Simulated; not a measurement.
# KTaO₃: stiffness from a series of strains

```xyz
5
Lattice="3.9883 0.0000 0.0000 0.0000 3.9883 0.0000 0.0000 0.0000 3.9883" Properties=species:S:1:pos:R:3 pbc="T T T"
K     1.9942    1.9942    1.9942
Ta    0.0000    0.0000    0.0000
O     1.9942    0.0000    0.0000
O     0.0000    1.9942    0.0000
O     0.0000    0.0000    1.9942
```

Atoms are numbered in the order listed.

The cell comes from COD entry 2102087, which wasn't checked; take it as a given geometry.

No spin–orbit coupling, which matters for the heavy atoms here.

These are results of an electronic-structure code, DFT, PBE, all-electron LAPW, scalar-relativistic, not measurements.

The runs use a Γ-centred 5×5×5 k mesh, Fermi–Dirac smearing of 0.01 eV, basis error target 0.5 meV/atom, no spin polarisation.

The strain is applied along the Cartesian axes of the cell as listed (the other components stay zero). Fractional coordinates are held (clamped ions).

σ is the change of stress from the unstrained cell, whose pressure is 5.49 GPa (positive in compression); in σ tension is positive, so slopes are stress–strain coefficients at that pressure.

Only quantities that a quadratic follows smoothly over the whole series are listed; rougher ones are left out.

| εxx = εyy | σzz (GPa) | σxx (GPa) |
| --- | --- | --- |
| -0.0300 | -5.65 | -19.75 |
| -0.0200 | -3.64 | -12.38 |
| -0.0100 | -1.76 | -5.82 |
| 0.0000 | 0.00 | 0.00 |
| 0.0200 | 3.16 | 9.72 |
| 0.0300 | 4.57 | 13.74 |

Q: Fit the series and read off the stiffness at zero strain.

A: Least-squares fits y = p0 + p1 x + p2 x² to the rows give σzz (GPa): p1 = 170, p2 = -600; σxx (GPa): p1 = 556, p2 = -3400. So 2 C12 = 170 GPa and C11 + C12 = 556 GPa.

Q: One run, at εxx = εyy = 0.0100, is withheld. Predict its row.

A: The fits give 1.64, 5.26; the run gave 1.64, 5.16.

Time and hardware: 7 timed runs behind this (inputs of 5 atoms) took 26 to 55 s of wall time each (median 39 s), on 2 threads of various Arm Neoverse and Intel Xeon processors. Launch command: `dft run input.yaml --threads 2 --pin off --max-ram 6144MiB --backend cpu --events-out ev --progress --plain --runs-dir out`. The hosts were shared, and the program was a development build.
